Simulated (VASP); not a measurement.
A run of VASP 6.6.1:

File INCAR:

```
ALGO = Normal ; EDIFF = 1E-7
ENCUT = 520 ; GGA = PE
ISIF = 2 ; ISMEAR = -1
ISPIN = 2 ; LASPH = True
LCHARG = False ; LMAXMIX = 6
LORBIT = 11 ; LREAL = False
LWAVE = False ; MAGMOM = 1 0
NBANDS = 26 ; NELM = 120
PREC = Accurate ; SIGMA = 0.05
```

KPOINTS

```
k-points
0
Gamma
  8 8 8
```

Contents of POSCAR:

```
YbAs
1.0
    0.0000000000      2.8490000000      2.8490000000
    2.8490000000      0.0000000000      2.8490000000
    2.8490000000      2.8490000000      0.0000000000
Yb As
1 1
Direct
    0.0013250000     -0.0069920000     -0.0016470000
    0.4924380000      0.4999880000      0.5064640000
```

Potentials or basis: VASP PAW PBE potentials, release 64 (Yb, As).

Launch:

```console
$ cat potpaw_PBE.64/Yb/POTCAR potpaw_PBE.64/As/POTCAR > POTCAR
$ mpirun -np 1 vasp_std > vasp.out
```

Hardware: 1 thread of AMD EPYC 9R45 (Zen 5), on a shared host.

Question: How long does it take, and how much memory?

Answer: Run time: 15 min on 1 thread of AMD EPYC 9R45 (Zen 5), on a shared host, peak memory 0.56 GiB. Counts: scf iterations 30, k points 260.
